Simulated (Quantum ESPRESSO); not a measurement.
CdTe in Quantum ESPRESSO: the effect of functional

Crystal: CdTe.

```
Te Cd
1.0
     4.63327    0.00000    0.00000
    -2.31663    4.01253    0.00000
     0.00000    0.00000    7.60243
Te Cd
2 2
Direct
  0.66667 0.33333 0.87464
  0.33333 0.66667 0.37464
  0.66667 0.33333 0.50036
  0.33333 0.66667 0.00036
```

Measurements of this composition are mostly on another form, of space group No. 216.

Alike in all runs:

| Item | Value |
| --- | --- |
| Program | Quantum ESPRESSO 7.5 |
| Task | dielectric tensor |
| Cutoff | 612 eV |
| Density cutoff | 4898 eV |
| k mesh | 4 × 4 × 2, shifted |
| Occupations | fermi-dirac, width 0.05 eV |
| Spin | no spin polarisation |

Task: One run gave: pressure -2.4 GPa. Which functional did it use?
A. WC
B. LDA
C. BLYP
D. PBEsol
E. AM05

Result: B.

| functional | potentials or basis | pressure (GPa) |
| --- | --- | --- |
| LDA | GBRV 1.5 LDA | -2.4 |
| PBEsol | GBRV 1.5 PBEsol | -0.9 |
| WC | GBRV 1.5 PBE | -0.8 |
| BLYP | GBRV 1.5 PBE | 3.7 |
| AM05 | GBRV 1.5 PBE | -0.3 |

Caveats: the potentials were made for another functional, which shifts forces and pressure (some runs); the cell is more than 3 GPa from zero pressure, which shifts response properties (some runs).

Time and hardware: 5 timed runs behind this (inputs of 4 atoms) needed 2.8 to 3.5 min of wall time each (median 3.3 min), on one thread of Intel Xeon Platinum 8488C (Sapphire Rapids). The hosts were shared with other jobs, which can slow a run.
